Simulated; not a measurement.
Runs of the program on CsI. The structure is cubic, space group Pm-3m (No. 221). Conventional cell: a = 4.567 Å, b = 4.567 Å, c = 4.567 Å, α = 90.00°, β = 90.00°, γ = 90.00°. Cs (site symmetry m-3m) has 8 I at 3.95 Å as nearest neighbours. I (site symmetry m-3m) has 8 Cs at 3.95 Å as nearest neighbours.

```csv
task,level,potentials or basis,cell,cutoff (eV),points for each segment of the path,gap on the mesh (eV),pressure (GPa),V0 of scaled cells (Å³/atom),B0 (GPa)
equation of state,r2SCAN+D3(BJ),built-in PAW,as given,500,-,-,-,47.53,(a)
band structure,PBE,built-in PAW earlier set,as given,650,14,3.89,0.8,-,-
relaxation of cell and atoms,PBEsol,built-in PAW,relaxed,420,-,3.85,0.0,-,-
equation of state,PBE+D3(BJ),built-in PAW,as given,420,-,-,-,47.44,(b)
```

Alike in all rows: no spin polarisation; k mesh 6 × 6 × 6; smearing fermi-dirac 0.05 eV.

**Question.** Fill in the values left out.

**Answer.** (a) 13; (b) 12.

Caveats: spin-orbit coupling is left out, which moves the levels of the heavy elements (some runs); the PAW data sets were made with another functional, which shifts forces and pressure a little (some runs); the plane-wave basis is chosen anew once the cell has moved, so the energies of steps on either side of that aren't comparable (some runs); the PAW data sets come from PBE, with cores solved anew for the run's functional, which leaves a small shift of forces and pressure (some runs).

A k mesh can miss the band edges, and the runs leave out spin-orbit coupling on Cs, I.

Wall times with 2 atoms in the input: PBEsol cell relaxation, 3.1 s; PBE band structure, 6 s; PBE+D3(BJ) equation of state, 7 s; r2SCAN+D3(BJ) equation of state, 19 s. They ran on 2 threads of Arm Neoverse V2. This isn't a like-for-like benchmark. The hosts were shared with other jobs. The program was a development build.
